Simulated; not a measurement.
**Epitaxial strain in ZnPt3: moduli and critical thickness**

Level of theory: DFT PBEsol, scalar-relativistic, plane waves, PAW. (420 eV cutoff, 14×14×14 k-mesh, Gaussian smearing of 0.10 eV, no spin polarisation)

Starting point, cell and atoms relaxed:

```
CELL_PARAMETERS angstrom
3.87469 0.00000 0.00000
0.00000 3.87469 0.00000
0.00000 0.00000 3.87469
ATOMIC_POSITIONS crystal
Zn 0.00000 0.00000 0.00000
Pt 0.00000 0.50000 0.50000
Pt 0.50000 0.00000 0.50000
Pt 0.50000 0.50000 0.00000
```

The a-b plane is strained alike in both directions, as on a substrate, while c and the atoms relax within the symmetry that the strain leaves. Stress is positive in compression; energies are free energies at the smearing used, per atom. In a metal the modulus and the response of c depend on the k mesh and the smearing, and in simple metals such as Al they can be off by tens of per cent.

Spin–orbit coupling is left out, which can shift energies with elements as heavy as these.

```csv
strain (%),c (Å),σ in plane (GPa),ΔE (meV/atom)
-3.0,4.0302,9.33,23.46
-2.0,3.9791,5.68,9.80
-1.0,3.9272,2.60,2.32
+0.0,3.8747,0.02,0.00
+1.0,3.8232,-2.26,2.11
+2.0,3.7706,-4.07,7.90
+3.0,3.7163,-5.41,16.48
```

Problem. Get the biaxial modulus twice, from the stresses and from the energies of the innermost pair.

Solution. From stress: M = −Δσ/Δε = (2.60 − (-2.26)) / 0.020 = 243 GPa. Two in-plane directions each store σε/2, so the energy density is Mε²: M = (mean ΔE)/(V ε²) = 2.21 meV / (14.543 Å³ × 0.010²) × 0.16022 GPa Å³/meV = 244 GPa. The two agree.

Problem. How well does Mε², with M from the stresses, predict the outermost points?

Solution. 19.9 meV predicted against 23.5 computed at -3.0 %; 19.9 meV predicted against 16.5 computed at +3.0 %. Compression costs more than stretching, the usual sign of bonds that stiffen as they shorten.

Problem. How does c respond, and up to what thickness can a film with 1 % or 2 % misfit stay coherent on a thick substrate?

Solution. c answers with ε_c = −1.34 ε. In an isotropic solid that ratio is 2ν/(1 − ν), so ν = r/(2 + r) = 0.40. A film of thickness h stores Mε²h per area, 24.3 mJ/m² per nm at 1 %. The Matthews–Blakeslee balance for pure edge misfit dislocations, h = b/(8πf(1 + ν)) × (ln(h/b) + 1), with b taken as the in-plane vector a = 3.87 Å, solved by iteration, gives 3.5 nm at f = 1 % and 1.1 nm at 2 %. This is an isotropic estimate in which the moduli cancel; the real Burgers vector, glide system, anisotropy and slow kinetics can shift it by a factor of a few, mostly upward.

Wall-clock times with 4 atoms in the input, where recorded: PBEsol single point, 13 s; PBEsol cell relaxation (6 runs), 3.2 to 3.7 min each. They ran on one thread of Arm Neoverse V1. Launch command: `dft run input.yaml --threads 1 --pin off --max-ram 2560MiB --backend cpu --events-out ev --progress --plain --runs-dir out`. The times give a sense of scale, and aren't a controlled comparison. The hosts were shared with other jobs. The program was a development build.
